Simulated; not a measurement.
# MoRh3 (database structure): how the settings move a relaxation, part 2 of 2

Question: which choices in the input matter for MoRh3 (database structure)?

Reference level DFT r2SCAN, plane waves, PAW, scalar-relativistic, no spin polarisation.

### 4 Changing settings: chi_scale 0.1, dr2_threshold 1.0e-05

File input.yaml:

```yaml
crystal:
  lattice:
    - [2.756223, 4.773913, 0.0]
    - [-2.756223, 4.773913, 0.0]
    - [0.0, 0.0, 4.395004]
  atoms:
    - { symbol: Mo, position: [0.3333, 0.3334, 0.25] }
    - { symbol: Mo, position: [0.6666, 0.6667, 0.75] }
    - { symbol: Rh, position: [0.833, 0.833, 0.25] }
    - { symbol: Rh, position: [0.167, 0.666, 0.75] }
    - { symbol: Rh, position: [0.334, 0.833, 0.25] }
    - { symbol: Rh, position: [0.167, 0.167, 0.75] }
    - { symbol: Rh, position: [0.833, 0.334, 0.25] }
    - { symbol: Rh, position: [0.666, 0.167, 0.75] }
  symmetry: { tolerance: 0.0003 }
kpoints:
  mp_grid: { grid: [4, 4, 4], shift: [0, 0, 0] }
magnetization:
  spin_polarized: false
scf:
  occupations: { method: fermi_dirac }
  initial_density: { chi_scale: 0.1 }
  convergence: { dr2_threshold: 1.0e-05 }
hamiltonian:
  pseudopotentials: { kind: paw }
  xc: r2scan
basis:
  ecutwfc: 500
output:
  forces: true
  stress: true
  eigenvalues: true
relax:
  max_steps: 40
  cell: {}
```

On the command line:

```sh
$ dft run input.yaml --threads 1 --pin off --max-ram 2560MiB --backend cpu --events-out ev --progress --plain --runs-dir out
```

Output, shortened:

```text
Warning: the atoms were moved onto the symmetric positions of the space group found under crystal.symmetry.tolerance 3.0e-4 (fractional; no operation is sought that the atoms, as they stand in a round, miss by more than twice it, and no atom is moved by as much as it), and the run uses [...]
Warning: scf.convergence.dr2_threshold = 1e-5 eV is looser than this run's default, which is 1e-7 eV or tighter. The error in the forces grows as the threshold's square root, so leave the key out unless less accurate forces are enough
Warning: relax.cell: scf.convergence.dr2_threshold = 1e-5 eV is looser than the 8e-10 eV advised for a relaxation that steers and ends on the stress (1e-10 eV for each atom of the cell: 8). What an SCF threshold leaves in a stress goes as its square root, and in the free energy as the [...]
Warning: RAYON_NUM_THREADS=1 ignored (pool sized by the plan → 1); use --threads N
[...]
Pseudopotentials: kind: paw
Pseudopotential: Mo, paw, valence charge 14, recommended cutoff 500 eV (meta_gga), Mo.paw
Pseudopotential: Rh, paw, valence charge 17, recommended cutoff 500 eV (meta_gga), Rh.paw
Functional definition: r2SCAN
[...]
Crystal: 8 atoms, lattice volume = 115.659 Å³
[...]
  atom   5  Rh     0.00032289     0.00018642     0.00000000
  atom   6  Rh     0.00000000     0.00037284     0.00000000
  atom   7  Rh    -0.00032289     0.00018642     0.00000000
  atom   8  Rh    -0.00032289    -0.00018642     0.00000000
[...]
--- Stress (GPa, compression-positive) ---
       -0.003580       0.000000       0.000000
       -0.000000      -0.003580       0.000000
        0.000000       0.000000      -0.001633
  P = ⅓ Tr σ = -0.0029 GPa (-0.029 kbar)
--- Band table (eV; the first three rows and the last of 12) ---
[...]
--- Relaxed structure (5 steps of the walk, 4 accepted, 2 SCFs on fresh bases) ---
  F+E_penalty+E_count = -48429.07219731 eV   max|allowed force component| = 3.728e-4 eV/Å   (the final SCF, on the basis selected at the relaxed cell)
  cell:  # Å, volume = 112.0290 Å³
    - [2.7289264538216607, 4.72663926813788, 0.0]
    - [-2.7289264538216607, 4.72663926813788, 0.0]
    - [0.0, 0.0, 4.342662714417082]
  atoms:
    - { symbol: Mo, position: [0.3333333333333333, 0.3333333333333333, 0.25] }
    - { symbol: Mo, position: [0.6666666666666666, 0.6666666666666666, 0.75] }
    - { symbol: Rh, position: [0.8330548458324983, 0.8330548458324983, 0.25] }
    - { symbol: Rh, position: [0.16694515416750166, 0.6661096916649968, 0.75] }
    - { symbol: Rh, position: [0.33389030833500316, 0.8330548458324984, 0.25] }
    - { symbol: Rh, position: [0.16694515416750166, 0.16694515416750166, 0.75] }
    - { symbol: Rh, position: [0.8330548458324983, 0.3338903083350032, 0.25] }
    - { symbol: Rh, position: [0.6661096916649967, 0.16694515416750164, 0.75] }
```

It took 78 s on 1 thread of Arm Neoverse V2, shared host; peak memory 0.73 GiB.

Same state: the changed start and convergence setting leaves the energy within 0.5 meV/atom. Cost: 34 SCF cycles against 49.

### 5 Variant: preconditioner ldos

File input.yaml:

```yaml
crystal:
  lattice:
    - [2.756223, 4.773913, 0.0]
    - [-2.756223, 4.773913, 0.0]
    - [0.0, 0.0, 4.395004]
  atoms:
    - { symbol: Mo, position: [0.3333, 0.3334, 0.25] }
    - { symbol: Mo, position: [0.6666, 0.6667, 0.75] }
    - { symbol: Rh, position: [0.833, 0.833, 0.25] }
    - { symbol: Rh, position: [0.167, 0.666, 0.75] }
    - { symbol: Rh, position: [0.334, 0.833, 0.25] }
    - { symbol: Rh, position: [0.167, 0.167, 0.75] }
    - { symbol: Rh, position: [0.833, 0.334, 0.25] }
    - { symbol: Rh, position: [0.666, 0.167, 0.75] }
  symmetry: { tolerance: 0.0003 }
kpoints:
  mp_grid: { grid: [4, 4, 4], shift: [0, 0, 0] }
magnetization:
  spin_polarized: false
scf:
  occupations: { method: fermi_dirac }
  mixing: { preconditioner: ldos }
hamiltonian:
  pseudopotentials: { kind: paw }
  xc: r2scan
basis:
  ecutwfc: 500
output:
  forces: true
  stress: true
  eigenvalues: true
relax:
  max_steps: 40
  cell: {}
```

On the command line:

```sh
$ dft run input.yaml --threads 1 --pin off --max-ram 2560MiB --backend cpu --events-out ev --progress --plain --runs-dir out
```

Output, shortened:

```text
Warning: the atoms were moved onto the symmetric positions of the space group found under crystal.symmetry.tolerance 3.0e-4 (fractional; no operation is sought that the atoms, as they stand in a round, miss by more than twice it, and no atom is moved by as much as it), and the run uses [...]
Warning: RAYON_NUM_THREADS=1 ignored (pool sized by the plan → 1); use --threads N
[...]
[... 4 set-up lines as earlier in the session ...]
[...]
Crystal: 8 atoms, lattice volume = 115.659 Å³
Basis set: ecut = 500 eV, 2879 PW (Γ), exchange–correlation on 180×180×144 points (64 copies of the dense FFT grid, shifted against one another)
Bands: 78, of which v1, the nominal top of the filled ones, is band 65 counted from 1 (64 counted from 0)
[... 2 set-up lines as earlier in the session ...]
[...]
        0.000000       0.000000       0.000695
  P = ⅓ Tr σ = -0.0003 GPa (-0.003 kbar)
--- Band table (eV; the first three rows and the last of 12) ---
[...]
--- Relaxed structure (5 steps of the walk, 4 accepted, 2 SCFs on fresh bases) ---
  F+E_penalty+E_count = -48429.07219854 eV   max|allowed force component| = 7.558e-6 eV/Å   (the final SCF, on the basis selected at the relaxed cell)
  cell:  # Å, volume = 112.0286 Å³
    - [2.7289223399478506, 4.726632142699425, 0.0]
    - [-2.7289223399478506, 4.726632142699425, 0.0]
    - [0.0, 0.0, 4.34266085902301]
  atoms:
    - { symbol: Mo, position: [0.3333333333333333, 0.3333333333333333, 0.25] }
    - { symbol: Mo, position: [0.6666666666666666, 0.6666666666666666, 0.7500000000000001] }
    - { symbol: Rh, position: [0.8330540964231472, 0.8330540964231472, 0.25] }
    - { symbol: Rh, position: [0.16694590357685274, 0.6661081928462946, 0.7500000000000001] }
    - { symbol: Rh, position: [0.33389180715370537, 0.8330540964231472, 0.25] }
    - { symbol: Rh, position: [0.16694590357685274, 0.16694590357685274, 0.7500000000000001] }
    - { symbol: Rh, position: [0.8330540964231472, 0.3338918071537054, 0.25] }
    - { symbol: Rh, position: [0.6661081928462944, 0.16694590357685274, 0.7500000000000001] }
```

It took 90 s on 1 thread of Arm Neoverse V2, shared host; peak memory 0.76 GiB.

With the changed mixing the energy agrees within 0.5 meV/atom. Cost: 46 SCF cycles against 49.

### 6 Changing settings: ecutrho_ratio 12

File input.yaml:

```yaml
crystal:
  lattice:
    - [2.756223, 4.773913, 0.0]
    - [-2.756223, 4.773913, 0.0]
    - [0.0, 0.0, 4.395004]
  atoms:
    - { symbol: Mo, position: [0.3333, 0.3334, 0.25] }
    - { symbol: Mo, position: [0.6666, 0.6667, 0.75] }
    - { symbol: Rh, position: [0.833, 0.833, 0.25] }
    - { symbol: Rh, position: [0.167, 0.666, 0.75] }
    - { symbol: Rh, position: [0.334, 0.833, 0.25] }
    - { symbol: Rh, position: [0.167, 0.167, 0.75] }
    - { symbol: Rh, position: [0.833, 0.334, 0.25] }
    - { symbol: Rh, position: [0.666, 0.167, 0.75] }
  symmetry: { tolerance: 0.0003 }
kpoints:
  mp_grid: { grid: [4, 4, 4], shift: [0, 0, 0] }
magnetization:
  spin_polarized: false
scf:
  occupations: { method: fermi_dirac }
hamiltonian:
  pseudopotentials: { kind: paw }
  xc: r2scan
basis:
  ecutwfc: 500
  ecutrho_ratio: 12
output:
  forces: true
  stress: true
  eigenvalues: true
relax:
  max_steps: 40
  cell: {}
```

On the command line:

```sh
$ dft run input.yaml --threads 1 --pin off --max-ram 2560MiB --backend cpu --events-out ev --progress --plain --runs-dir out
```

Output, shortened:

```text
Warning: the atoms were moved onto the symmetric positions of the space group found under crystal.symmetry.tolerance 3.0e-4 (fractional; no operation is sought that the atoms, as they stand in a round, miss by more than twice it, and no atom is moved by as much as it), and the run uses [...]
Warning: RAYON_NUM_THREADS=1 ignored (pool sized by the plan → 1); use --threads N
[...]
[... 4 set-up lines as earlier in the session ...]
[...]
Crystal: 8 atoms, lattice volume = 115.659 Å³
Basis set: ecut = 500 eV, 2879 PW (Γ), exchange–correlation on 288×288×240 points (64 copies of the dense FFT grid, shifted against one another)
Bands: 78, of which v1, the nominal top of the filled ones, is band 65 counted from 1 (64 counted from 0)
[... 2 set-up lines as earlier in the session ...]
[...]
       -0.000818       0.000000       0.000000
       -0.000000      -0.000818       0.000000
        0.000000       0.000000       0.000784
  P = ⅓ Tr σ = -0.0003 GPa (-0.003 kbar)
--- Band table (eV; the first three rows and the last of 12) ---
[...]
--- Relaxed structure (5 steps of the walk, 4 accepted, 2 SCFs on fresh bases) ---
  F+E_penalty+E_count = -48429.07207789 eV   max|allowed force component| = 4.956e-5 eV/Å   (the final SCF, on the basis selected at the relaxed cell)
  cell:  # Å, volume = 112.0286 Å³
    - [2.728921915908436, 4.726631408241615, 0.0]
    - [-2.728921915908436, 4.726631408241615, 0.0]
    - [0.0, 0.0, 4.342660671115006]
  atoms:
    - { symbol: Mo, position: [0.3333333333333333, 0.3333333333333333, 0.25] }
    - { symbol: Mo, position: [0.6666666666666666, 0.6666666666666666, 0.75] }
    - { symbol: Rh, position: [0.8330543082060547, 0.8330543082060547, 0.25] }
    - { symbol: Rh, position: [0.16694569179394525, 0.6661086164121096, 0.75] }
    - { symbol: Rh, position: [0.33389138358789033, 0.8330543082060549, 0.25] }
    - { symbol: Rh, position: [0.16694569179394528, 0.16694569179394528, 0.75] }
    - { symbol: Rh, position: [0.8330543082060547, 0.3338913835878904, 0.25] }
    - { symbol: Rh, position: [0.6661086164121095, 0.16694569179394522, 0.75] }
```

Run time: 2.1 min. Hardware: 1 thread of Arm Neoverse V2, shared host; peak memory 1.9 GiB.

Changing the numerical grids hardly moves the energy: 0.0 meV/atom. Cost: 2.1 min against 87 s.

### 7 Comparison

This closing draws on all 2 parts.

| run | ending | energy change | pressure (GPa) | gap (eV) | force (eV/Å) | cycles | time |
| --- | --- | --- | --- | --- | --- | --- | --- |
| reference | converged | 0 | 0.0 | 0.00 | 0.00 | 49 | 87 s |
| 1: ecutwfc 250 eV | converged | +1.31 eV/atom | 0.0 | 0.00 | 0.00 | 202 | 2.8 min |
| 2: chi_scale 0.1, dr2_threshold 1.0e-05 | converged | 0.0 meV/atom | 0.0 | 0.00 | 0.00 | 34 | 78 s |
| 3: preconditioner ldos | converged | 0.0 meV/atom | 0.0 | 0.00 | 0.00 | 46 | 90 s |
| 4: ecutrho_ratio 12 | converged | 0.0 meV/atom | 0.0 | 0.00 | 0.00 | 49 | 2.1 min |

What this shows: Of the converged runs whose energies compare with the reference's, «ecutwfc 250 eV» moves the energy most (+1.31 eV/atom). Run 1 ran under the cutoff that the potentials recommend, as the log warns, so basis error is mixed into its values. Of the variants the dearest is «ecutwfc 250 eV» (2.8 min), the cheapest «chi_scale 0.1, dr2_threshold 1.0e-05» (78 s), on a shared host.

The reference has limits of its own: it is run without spin, though an odd electron count or open d shells could carry moments; its mesh is coarse for a cell with so small a gap or none.
